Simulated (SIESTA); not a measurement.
**BeSe: optical spectrum with PBE**

Crystal: BeSe.

```
CELL_PARAMETERS angstrom
0.00000 2.53500 2.53500
2.53500 0.00000 2.53500
2.53500 2.53500 0.00000
ATOMIC_POSITIONS crystal
Se 0.75000 0.75000 0.75000
Be 0.00000 0.00000 0.00000
```

```json
{
 "Program": "SIESTA 5.4.2",
 "Task": "optical spectrum",
 "Functional": "PBE",
 "Potentials or basis": "PseudoDojo 0.4 standard (PBE files)",
 "Basis": "DZP (energy shift 0.003 Ry; two zetas on semicore shells)",
 "Grid cutoff": "800 Ry",
 "Energy shift": "0.003 Ry",
 "k mesh": "9 × 9 × 9",
 "Occupations": "fermi-dirac, width 0.05 eV",
 "Spin": "no spin polarisation",
 "broadening (eV)": "0.1 eV",
 "window to (eV)": "30 eV",
 "polarisation": "polarized",
 "direction": "0.0 0.0 1.0",
 "Optical mesh offset": "true"
}
```

```json
{
  "Pressure": "4.5 GPa",
  "Band gap on the k mesh": "2.85 eV, indirect (least direct gap 5.12 eV)"
}
```

Dielectric function (mean over the directions given):
```csv
energy (eV),real part,imaginary part
0.30,5.14,0.00
0.80,5.19,0.00
1.30,5.28,0.00
1.80,5.43,0.00
2.30,5.64,0.00
2.80,5.95,0.00
3.30,6.38,0.00
3.80,7.01,0.00
4.30,8.03,0.00
4.80,10.08,0.00
5.30,12.48,4.42
5.80,12.96,9.27
6.30,11.53,17.71
6.80,-0.79,21.64
7.30,-0.99,7.05
7.80,1.29,11.46
8.30,-4.97,6.27
8.80,-6.00,5.26
9.30,-3.15,5.01
9.80,-2.08,4.26
10.40,-2.61,1.38
10.90,-2.06,1.82
11.40,-1.95,2.11
11.90,-1.44,1.05
12.40,-0.84,1.26
12.90,-0.67,0.74
13.40,-0.92,0.76
13.90,-0.82,0.76
14.40,-0.30,0.93
14.90,-0.59,0.31
15.40,-0.36,0.45
15.90,-0.46,0.52
16.40,-0.27,0.30
16.90,-0.10,0.28
17.40,0.00,0.36
17.90,0.14,0.36
18.40,0.07,0.27
18.90,0.13,0.13
19.40,0.05,0.41
20.00,0.22,0.31
```

Wall time 40 s on 1 thread of Arm Neoverse V1, with other jobs on the host, peak memory 0.38 GiB.

Caveat: the basis holds too few empty states to meet the f-sum rule, so the spectrum is short of weight at high energy; short orbitals over semicore shells can move pressures by several GPa; spectra need much finer meshes, so this one isn't converged; independent-particle spectra lack excitons; an odd mesh through Γ misses points on the zone boundary, where band edges often lie; the basis of atomic orbitals isn't converged, which shifts pressures, moduli and gaps.
